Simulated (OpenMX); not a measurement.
Crystal: TaF3.

```
CELL_PARAMETERS angstrom
3.90120 0.00000 0.00000
0.00000 3.90120 0.00000
0.00000 0.00000 3.90120
ATOMIC_POSITIONS crystal
Ta 0.00000 0.00000 0.00000
F 0.00000 0.00000 0.50000
F 0.00000 0.50000 0.00000
F 0.50000 0.00000 0.00000
```

* Program: OpenMX 3.8.5
* Task: single point
* Functional: PBE
* Potentials or basis: OpenMX 2013 PBE set, Ta7.0-s3p2d2f1, F6.0-s2p2d1, grid cutoff 400 Ry
* k mesh: 7 × 7 × 7
* Occupations: fermi-dirac, width 0.05 eV
* Spin: no spin polarisation

On this cell: pressure 23.5 GPa; largest force zero by symmetry; band gap on the k mesh none (metal or under the smearing width).

The same run follows on a disturbed copy (atoms moved at random, drawn with an rms of 0.05 Å):

```
CELL_PARAMETERS angstrom
3.90120 0.00000 0.00000
0.00000 3.90120 0.00000
0.00000 0.00000 3.90120
ATOMIC_POSITIONS crystal
Ta 0.98840 0.99287 0.99852
F 0.99815 0.98916 0.50636
F 0.99607 0.50675 0.00910
F 0.49141 0.98483 0.00771
```

**Question.** What changes?

**Answer.** The energy (extrapolated to zero smearing) moves by +21.9 meV/atom; pressure 24.0 GPa; largest force 2.300 eV/Å; band gap on the k mesh none (metal or under the smearing width).

Forces in eV/Å, atoms in the order of the input:
```
Ta   0.660  1.738  1.354
F   -0.142  0.087 -1.072
F   -0.110 -1.991 -0.155
F   -0.389  0.136 -0.148
```

Caveats: the basis of atomic orbitals isn't converged, which shifts pressures, moduli and gaps; so large a pressure means that the cell lies far from this level's equilibrium, or that cutoff or potentials fall short (some runs).

Time and hardware: of two timed runs behind this (PBE single point; inputs of 4 atoms), the shorter took 1.7 min of wall time and the longer 1.9 min, on one thread of Arm Neoverse V2. Launch command: `openmx TaF3.dat -nt 1 > TaF3.std`. The hosts were shared, so the times are rough.
